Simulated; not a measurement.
**CoGe: sliding across a plane**

Aim: for CoGe, slide the crystal rigidly across a (1 0 0) plane.

Computed with an electronic-structure code (DFT PBEsol, scalar-relativistic, plane waves, PAW, unless a step's input says otherwise).

2 further runs of the same task are left out: 2 set aside as unsound or not needed. Runs told in other sessions of the task aren't counted.

### Step 1. Starting point

It takes space group C2/m (No. 12, monoclinic). The conventional cell has a = 11.519 Å, b = 3.713 Å, c = 4.864 Å, α = 90.00°, β = 99.54°, γ = 90.00°. Around Co (site symmetry 2/m) lie 6 Ge at 2.37 to 2.42 Å and 4 Co at 2.43 to 2.55 Å. Co (site symmetry 2/m) has 6 Ge at 2.35 to 2.40 Å and 4 Co at 2.43 to 2.55 Å in its first shell of neighbours. Co (site symmetry m) has 6 Ge at 2.36 to 2.48 Å and 4 Co at 2.55 to 2.66 Å in its first shell of neighbours. Ge (site symmetry m) has 6 Co at 2.40 to 2.48 Å in its first shell of neighbours. Ge (site symmetry m) has 6 Co at 2.35 to 2.37 Å in its first shell of neighbours.

Structure file:

```
CELL_PARAMETERS angstrom
0.80134 0.00000 -4.79743
0.00000 3.71335 0.00000
11.51895 0.00000 -0.01204
ATOMIC_POSITIONS crystal
Co 0.00000 0.00000 0.00000
Co 0.00000 0.50000 0.50000
Co 0.50000 0.00000 0.00000
Co 0.50000 0.50000 0.50000
Co 0.32701 0.00000 0.80278
Co 0.32701 0.50000 0.30278
Co 0.67299 0.00000 0.19722
Co 0.67299 0.50000 0.69722
Ge 0.81894 0.00000 0.81663
Ge 0.81894 0.50000 0.31663
Ge 0.18106 0.00000 0.18337
Ge 0.18106 0.50000 0.68337
Ge 0.71857 0.00000 0.56957
Ge 0.71857 0.50000 0.06957
Ge 0.28143 0.00000 0.43043
Ge 0.28143 0.50000 0.93043
```

It goes back to an entry of the Materials Project, which need not be the stable form.

It is built from the cell relaxed beforehand with the same method (12.82 Å³/atom).

### Step 2. The reference cell

The cell is repeated 2 times, 16 atoms in all. The reference gives a free energy of -74776.6220 eV, pressure 0.03 GPa, largest force 0.016 eV/Å and gap on the mesh none (metal). It was computed beforehand with the settings of the runs below.

### Step 3. Setting up sliding across a plane

The cut lies on the cell's a–b face, a (1 0 0) plane of area 18.06 Å², between layers 0.79 Å apart (Ge below, Co above); the cell is 11.4 Å thick. Vector c is tilted by f times 0·a + 1·b (length 3.713 Å) with the atoms' Cartesian places fixed: one unrelaxed fault per cell.

### Step 4. At f = 0.200

Contents of input.yaml:

```yaml
crystal:
  lattice:
    - [0.8013369316, 0.0, -4.797427597]
    - [0.0, 3.7133534028, 0.0]
    - [11.5189459332, 0.7426706806, -0.0120448577]
  atoms:
    - { symbol: Co, position: [1.0, -0.10696, 0.5348] }
    - { symbol: Co, position: [1.0, 0.49304, 0.0348] }
    - { symbol: Co, position: [0.5, -0.10696, 0.5348] }
    - { symbol: Co, position: [0.5, 0.49304, 0.0348] }
    - { symbol: Co, position: [0.3270145249, -0.0675163388, 0.3375816938] }
    - { symbol: Co, position: [0.3270145249, 0.3324836612, 0.8375816938] }
    - { symbol: Co, position: [0.6729854751, -0.1464036612, 0.7320183062] }
    - { symbol: Co, position: [0.6729854751, 0.4535963388, 0.2320183062] }
    - { symbol: Ge, position: [0.8189384561, -0.0702863954, 0.3514319769] }
    - { symbol: Ge, position: [0.8189384561, 0.3297136046, 0.8514319769] }
    - { symbol: Ge, position: [0.1810615439, -0.1436336046, 0.7181680231] }
    - { symbol: Ge, position: [0.1810615439, 0.4563663954, 0.2181680231] }
    - { symbol: Ge, position: [0.7185659555, -0.020873852, 0.1043692598] }
    - { symbol: Ge, position: [0.7185659555, 0.379126148, 0.6043692598] }
    - { symbol: Ge, position: [0.2814340445, -0.193046148, 0.9652307402] }
    - { symbol: Ge, position: [0.2814340445, 0.406953852, 0.4652307402] }
basis:
  ecutwfc: 420
kpoints:
  mp_grid: { grid: [8, 10, 4] }
hamiltonian:
  xc: pbesol
scf:
  occupations: { method: gaussian, width: 0.15 }
output:
  forces: true
  stress: true
  eigenvalues: true
```

On the command line:

```bash
> dft run input.yaml --threads 2 --pin off --max-ram 5120MiB --backend cpu --events-out ev --progress --plain --runs-dir out
```

The program printed, shortened:

```text
Warning: RAYON_NUM_THREADS=2 ignored (pool sized by the plan → 2); use --threads N
[...]
Pseudopotentials: kind: paw
Pseudopotential: Co, paw, valence charge 17, recommended cutoff 420 eV (normal), Co.paw
Pseudopotential: Ge, paw, valence charge 14, recommended cutoff 420 eV (normal), Ge.paw
Functional definition: PBEsol
[...]
Crystal: 16 atoms, lattice volume = 205.169 Å³
Basis set: ecut = 420 eV, 4009 PW (Γ), exchange–correlation on 72×50×160 points (8 copies of the dense FFT grid, shifted against one another)
Bands: 149, of which v1, the nominal top of the filled ones, is band 124 counted from 1 (123 counted from 0)
Symmetry: 1 space group operations
Space group: P1 (ITA 1), of the structure as read, at distance tolerance 5.9e-5 Å
k-points: 164 of 320 (time reversal used)
[...]
SCF iter   1: F=—  HF=-74772.025904 eV  |F-HF|=—  |Δ(HF+E_count)|=         —  Δρ=2.36e-2  dr2=1.39e0  ethr=1.77e-3  ⟨swp⟩=5.0  Hψ=80862  notcnv=0  defer=484
[...]
SCF iter  10: F=-74771.946789 eV  HF=-74771.946789 eV  |F-HF|=4.99e-8  |Δ(HF+E_count)|=   7.55e-8  Δρ=5.12e-6  dr2=5.34e-8  ethr=4.03e-11  ⟨swp⟩=9.1  Hψ=112303  notcnv=0
[...]
SCF converged after 10 iterations
Free energy (F): -74771.946789 eV
[...]
E sigma→0 (E₀):  -74771.892755 eV
Entropy (-TS):   -0.108067 eV (-6.754 meV/atom)
Fermi energy:    16.050732 eV
[...]
--- Forces (eV/Å), atoms counted from 1 ---
  atom   1  Co     0.02077004     0.05473748     0.00220448
  atom   2  Co     2.96608930    -6.57444465     7.03083818
  atom   3  Co     0.00538956     0.02709291     0.03661888
  atom   4  Co     5.60182959    -7.27795942    -6.40808757
  atom   5  Co    -0.04783477    -0.07051060     0.00350630
  atom   6  Co     0.12517428    -0.24646437     0.13402208
  atom   7  Co     0.07642057     0.17168591     0.04194464
  atom   8  Co     0.11242288    -0.15380830    -0.03596458
[...]
--- Stress (GPa, compression-positive) ---
        5.557002     -11.342315      -2.150802
      -11.342314      11.113893      -0.928597
       -2.150801      -0.928599      11.851259
  P = ⅓ Tr σ = 9.5074 GPa (95.074 kbar)
--- Band table (eV; the first three rows and the last of 164) ---
[...]
```

Run time: 2.3 min. Hardware: 2 threads of Intel Xeon 6975P-C (Granite Rapids), shared host; peak memory 3.3 GiB.

### Step 5. At f = 0.400

Contents of input.yaml:

```yaml
crystal:
  lattice:
    - [0.8013369316, 0.0, -4.797427597]
    - [0.0, 3.7133534028, 0.0]
    - [11.5189459332, 1.4853413611, -0.0120448577]
  atoms:
    - { symbol: Co, position: [1.0, -0.21392, 0.5348] }
    - { symbol: Co, position: [1.0, 0.48608, 0.0348] }
    - { symbol: Co, position: [0.5, -0.21392, 0.5348] }
    - { symbol: Co, position: [0.5, 0.48608, 0.0348] }
    - { symbol: Co, position: [0.3270145249, -0.1350326775, 0.3375816938] }
    - { symbol: Co, position: [0.3270145249, 0.1649673225, 0.8375816938] }
    - { symbol: Co, position: [0.6729854751, -0.2928073225, 0.7320183062] }
    - { symbol: Co, position: [0.6729854751, 0.4071926775, 0.2320183062] }
    - { symbol: Ge, position: [0.8189384561, -0.1405727908, 0.3514319769] }
    - { symbol: Ge, position: [0.8189384561, 0.1594272092, 0.8514319769] }
    - { symbol: Ge, position: [0.1810615439, -0.2872672092, 0.7181680231] }
    - { symbol: Ge, position: [0.1810615439, 0.4127327908, 0.2181680231] }
    - { symbol: Ge, position: [0.7185659555, -0.0417477039, 0.1043692598] }
    - { symbol: Ge, position: [0.7185659555, 0.2582522961, 0.6043692598] }
    - { symbol: Ge, position: [0.2814340445, -0.3860922961, 0.9652307402] }
    - { symbol: Ge, position: [0.2814340445, 0.3139077039, 0.4652307402] }
basis:
  ecutwfc: 420
kpoints:
  mp_grid: { grid: [8, 10, 4] }
hamiltonian:
  xc: pbesol
scf:
  occupations: { method: gaussian, width: 0.15 }
output:
  forces: true
  stress: true
  eigenvalues: true
```

On the command line:

```bash
> dft run input.yaml --threads 2 --pin off --max-ram 5120MiB --backend cpu --events-out ev --progress --plain --runs-dir out
```

The program printed, shortened:

```text
Warning: RAYON_NUM_THREADS=2 ignored (pool sized by the plan → 2); use --threads N
[...]
[... 4 set-up lines as earlier in the session ...]
[...]
Crystal: 16 atoms, lattice volume = 205.169 Å³
Basis set: ecut = 420 eV, 4017 PW (Γ), exchange–correlation on 72×50×160 points (8 copies of the dense FFT grid, shifted against one another)
Bands: 149, of which v1, the nominal top of the filled ones, is band 124 counted from 1 (123 counted from 0)
[... 2 set-up lines as earlier in the session ...]
k-points: 164 of 320 (time reversal used)
[...]
SCF converged after 12 iterations
Free energy (F): -74753.980458 eV
[...]
E sigma→0 (E₀):  -74753.925617 eV
Entropy (-TS):   -0.109681 eV (-6.855 meV/atom)
Fermi energy:    16.039488 eV
[...]
--- Forces (eV/Å), atoms counted from 1 ---
  atom   1  Co     0.07890249     0.03682905     0.02991362
  atom   2  Co    16.45638567   -11.18520432    38.81494775
  atom   3  Co     0.00074462    -0.00230287     0.04512795
  atom   4  Co    32.03109323   -12.55075101   -35.54090323
  atom   5  Co    -0.06995748    -0.05101893    -0.02069822
  atom   6  Co    -0.11929105    -0.03631689     0.38788860
  atom   7  Co     0.15501991     0.18739870     0.08655508
  atom   8  Co     0.41832955    -0.15883891    -0.04404280
[...]
--- Stress (GPa, compression-positive) ---
       32.757334     -16.770790     -10.414546
      -16.770789       6.782814      -1.479254
      -10.414546      -1.479255      69.546180
  P = ⅓ Tr σ = 36.3621 GPa (363.621 kbar)
--- Band table (eV; the first three rows and the last of 164) ---
[...]
```

Run time: 3.1 min. Hardware: 2 threads of Intel Xeon 6975P-C (Granite Rapids), shared host; peak memory 3.3 GiB.

### Step 6. f = 0.100

Contents of input.yaml:

```yaml
crystal:
  lattice:
    - [0.8013369316, 0.0, -4.797427597]
    - [0.0, 3.7133534028, 0.0]
    - [11.5189459332, 0.3713353403, -0.0120448577]
  atoms:
    - { symbol: Co, position: [1.0, -0.05348, 0.5348] }
    - { symbol: Co, position: [1.0, 0.49652, 0.0348] }
    - { symbol: Co, position: [0.5, -0.05348, 0.5348] }
    - { symbol: Co, position: [0.5, 0.49652, 0.0348] }
    - { symbol: Co, position: [0.3270145249, -0.0337581694, 0.3375816938] }
    - { symbol: Co, position: [0.3270145249, 0.4162418306, 0.8375816938] }
    - { symbol: Co, position: [0.6729854751, -0.0732018306, 0.7320183062] }
    - { symbol: Co, position: [0.6729854751, 0.4767981694, 0.2320183062] }
    - { symbol: Ge, position: [0.8189384561, -0.0351431977, 0.3514319769] }
    - { symbol: Ge, position: [0.8189384561, 0.4148568023, 0.8514319769] }
    - { symbol: Ge, position: [0.1810615439, -0.0718168023, 0.7181680231] }
    - { symbol: Ge, position: [0.1810615439, 0.4781831977, 0.2181680231] }
    - { symbol: Ge, position: [0.7185659555, -0.010436926, 0.1043692598] }
    - { symbol: Ge, position: [0.7185659555, 0.439563074, 0.6043692598] }
    - { symbol: Ge, position: [0.2814340445, -0.096523074, 0.9652307402] }
    - { symbol: Ge, position: [0.2814340445, 0.453476926, 0.4652307402] }
basis:
  ecutwfc: 420
kpoints:
  mp_grid: { grid: [8, 10, 4] }
hamiltonian:
  xc: pbesol
scf:
  occupations: { method: gaussian, width: 0.15 }
output:
  forces: true
  stress: true
  eigenvalues: true
```

On the command line:

```bash
> dft run input.yaml --threads 2 --pin off --max-ram 5120MiB --backend cpu --events-out ev --progress --plain --runs-dir out
```

The program printed, shortened:

```text
Warning: RAYON_NUM_THREADS=2 ignored (pool sized by the plan → 2); use --threads N
[...]
[... 4 set-up lines as earlier in the session ...]
[...]
Crystal: 16 atoms, lattice volume = 205.169 Å³
Basis set: ecut = 420 eV, 4013 PW (Γ), exchange–correlation on 72×50×160 points (8 copies of the dense FFT grid, shifted against one another)
Bands: 149, of which v1, the nominal top of the filled ones, is band 124 counted from 1 (123 counted from 0)
[... 2 set-up lines as earlier in the session ...]
k-points: 164 of 320 (time reversal used)
[...]
SCF converged after 10 iterations
Free energy (F): -74775.649566 eV
[...]
E sigma→0 (E₀):  -74775.598569 eV
Entropy (-TS):   -0.101993 eV (-6.375 meV/atom)
Fermi energy:    16.065603 eV
[...]
--- Forces (eV/Å), atoms counted from 1 ---
  atom   1  Co     0.00640573     0.02977554    -0.00251441
  atom   2  Co     0.57643793    -2.31750938     1.39402965
  atom   3  Co     0.00066393     0.02601209     0.01279279
  atom   4  Co     1.08828372    -2.59064142    -1.27239047
  atom   5  Co    -0.02124714    -0.04973305     0.00270462
  atom   6  Co     0.05183448    -0.19554741     0.03833730
  atom   7  Co     0.03421522     0.07617058     0.00998187
  atom   8  Co     0.03724359    -0.09404855    -0.00815067
[...]
--- Stress (GPa, compression-positive) ---
        0.985213      -4.574704      -0.509271
       -4.574704       3.491218      -0.329199
       -0.509270      -0.329199       2.239752
  P = ⅓ Tr σ = 2.2387 GPa (22.387 kbar)
--- Band table (eV; the first three rows and the last of 164) ---
[...]
```

Wall time 2.3 min (2 threads of Intel Xeon 6975P-C (Granite Rapids), shared host); peak memory 3.3 GiB.

### Step 7. All points together

Collected from the runs (energy zero: the undisturbed cell):

| f | γ (mJ/m²) | shear traction (GPa) |
| --- | --- | --- |
| 0.000 | 0 | 0.0 |
| 0.100 | 863 | 49.9 |
| 0.200 | 4147 | 133.7 |
| 0.400 | 20085 | 217.8 |

Not run, since symmetry makes them alike: 0.600 repeats 0.400, 0.800 repeats 0.200. Energy, pressure and gap are the same there.

### Step 8. What came out

```
                      quantity                     value
  highest fault energy sampled  20085 mJ/m² at f = 0.400
largest shear traction sampled                 217.8 GPa
```

What this shows: The highest point computed is 20085 mJ/m², at f = 0.400; the true top can lie between points. The values are for rigid blocks: relaxation normal to the plane would bring them down. The final runs have no spin polarisation, so a magnetic state may lie lower. Where forces pass 15 eV/Å atoms stand far too close, the PAW spheres overlap strongly and those numbers are rough.
